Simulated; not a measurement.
The system is HCl.

```
Cl H
1.0
     0.00000    2.67500    2.85500
     2.51500    0.00000    2.85500
     2.51500    2.67500    0.00000
Cl H
1 1
Direct
  0.50000 0.50000 0.50000
  0.00000 0.00000 0.00000
```

Base run:

* Program: an electronic-structure code
* Functional: HSE06 form with a typed share of exact exchange
* Potentials or basis: built-in PAW
* Cutoff: 420 eV (not typed: the program's choice for these potentials)
* k mesh: 5 × 5 × 5
* Occupations: fermi-dirac, width 0.05 eV
* Spin: no spin polarisation

Its results: band gap on the k mesh 0.82 eV, direct; pressure -10.7 GPa.

**Question.** The run is repeated on the same cell with these changes: screening (1/å) from 0.1 to 0.2. What comes out?

**Answer.** Band gap on the k mesh 0.58 eV, direct; pressure -10.6 GPa.

Caveats: odd divisions of the mesh miss points on the zone boundary, where band edges often lie, so the gap on the mesh can be too wide; the PAW data sets come from PBE, with cores solved anew for the run's functional, which leaves a small shift of forces and pressure; the thresholds are loose for stress.

A k mesh can miss the band edges.

Time and hardware: of two timed runs behind this (inputs of 2 atoms), the shorter took 20 s of wall time and the longer 21 s, on 2 threads of Intel Xeon Platinum 8259CL (Skylake/Cascade Lake). The hosts were shared with other jobs. The program was a development build.
